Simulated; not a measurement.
A plane-wave DFT run (scalar-relativistic PAW potentials unless the input names others): input and command.

```yaml
crystal:
  lattice:
    - [3.837096323, 0.0, 0.0]
    - [0.0, 3.837096323, 0.1199092601]
    - [0.0, 0.1488165196, 4.7621286275]
  atoms:
    - { symbol: Sn, position: [0.0, 0.5, 0.2432422108] }
    - { symbol: Sn, position: [0.5, 0.0, 0.7567577892] }
    - { symbol: O, position: [0.0, 0.0, 0.0] }
    - { symbol: O, position: [0.5, 0.5, 0.0] }
basis:
  ecutwfc: 420
kpoints:
  mp_grid: { grid: [12, 12, 10] }
hamiltonian:
  xc: pbe
  dispersion: d3bj
scf:
  occupations: { method: fermi_dirac, width: 0.3 }
  n_extra_bands: 0
  max_iter: 60
output:
  forces: true
  eigenvalues: true
  stress: true
```

```bash
dft run input.yaml --threads 1 --pin off --max-ram 2560MiB --backend cpu --events-out ev --progress --plain --runs-dir out
```

**Question.** What will the program do with this input?

**Answer.** The program refuses it, because of too few bands (scf.n_extra_bands: not typed → 0). Also changed, but not at fault: scf.occupations: {"method": "gaussian", "width": 0.15} → {"method": "fermi_dirac", "width": 0.3}. With the sound run's settings it is accepted.

Abridged log:
```
Error: inconsistent input (scf.n_extra_bands, scf.occupations.method): n_bands = 20 leaves no empty band above the 20 bands per channel that the deck's 40 electrons occupy, and the occupations search for the Fermi level (a smearing at a finite width, or tetrahedra): a level found among occupied bands alone can fill a metal as an insulator; raise scf.n_extra_bands until at least 21 bands are solved (omitted, it auto-derives to 26) (see scf.n_extra_bands in the input reference)
```